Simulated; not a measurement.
The system is Ta2Se.

```
Ta Se
1.0
     3.37500    0.00000    0.00000
     0.00000    3.37500    0.00000
     0.00000    0.00000    9.83200
Ta Se
4 2
Cartesian
  0.0000 1.6875 9.0690
  1.6875 0.0000 0.7630
  0.0000 1.6875 2.4059
  1.6875 0.0000 7.4261
  0.0000 1.6875 6.2286
  1.6875 0.0000 3.6034
```

Base run:

| Property | Result |
| --- | --- |
| Program | unnamed code |
| Functional | LDA |
| Potentials or basis | all-electron LAPW, scalar-relativistic |
| Cutoff | 251 eV |
| Density cutoff | 1005 eV |
| Basis error allowed | 0.002 eV/atom |
| k mesh | 8 × 8 × 3 |
| Occupations | fermi-dirac, width 0.05 eV |
| Spin | no spin polarisation |

Its results: pressure -6.7 GPa; largest force 0.313 eV/Å.

Task: After a change of settings the same cell gave: pressure 0.7 GPa; largest force 0.156 eV/Å. Which change was it?
A. functional from LDA to r2SCAN
B. functional from LDA to PBEsol; basis error allowed from 0.002 eV/atom to 0.001 eV/atom
C. functional from LDA to PBEsol
D. functional from LDA to PBEsol; potentials or basis from all-electron LAPW, scalar-relativistic to all-electron PAW datasets made for the crystal

Result: A.

Not every run made on this cell is shown here.

Time and hardware: 5 timed runs behind this (inputs of 6 atoms) needed 37 s to 1.9 min of wall time each (median 1.8 min), on 4 threads of Arm Neoverse N1 or Arm Neoverse V1. Of these: PBEsol single point, 80 s; r2SCAN band structure, 1.9 min. Each time covers all that its run computed. The hosts were shared, and the program was a development build.
